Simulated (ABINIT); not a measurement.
ZrS:

```
CELL_PARAMETERS angstrom
0.00000 2.62500 2.62500
2.62500 0.00000 2.62500
2.62500 2.62500 0.00000
ATOMIC_POSITIONS crystal
Zr 0.00000 0.00000 0.00000
S 0.50000 0.50000 0.50000
```

Base run:

* Program: ABINIT 10.8.3 (patched build)
* Functional: SOGGA
* Potentials or basis: JTH PAW PBE v2.0
* Cutoff: 544 eV
* k mesh: 9 × 9 × 9
* Occupations: fermi-dirac, width 0.05 eV
* Spin: no spin polarisation

Its results: band gap on the k mesh none (metal or under the smearing width); pressure -8.3 GPa.

Q: After a change of settings the same cell gave: band gap on the k mesh none (metal or under the smearing width); pressure -6.0 GPa. Which change was it?
A. functional from SOGGA to WC
B. functional from SOGGA to revPBE
C. functional from SOGGA to BP86
D. functional from SOGGA to PBE; k mesh from 9 × 9 × 9 to 5 × 5 × 5

A: A.

Caveats: the PAW data sets were made with another functional, which shifts forces and pressure a little.

Timing: 14 timed runs behind this (inputs of 2 atoms) needed 5 s to 2.9 min of wall time each (median 40 s), on one thread of AMD EPYC 9R14 (Zen 4) or Arm Neoverse V2. The hosts were shared with other jobs, which can slow a run.
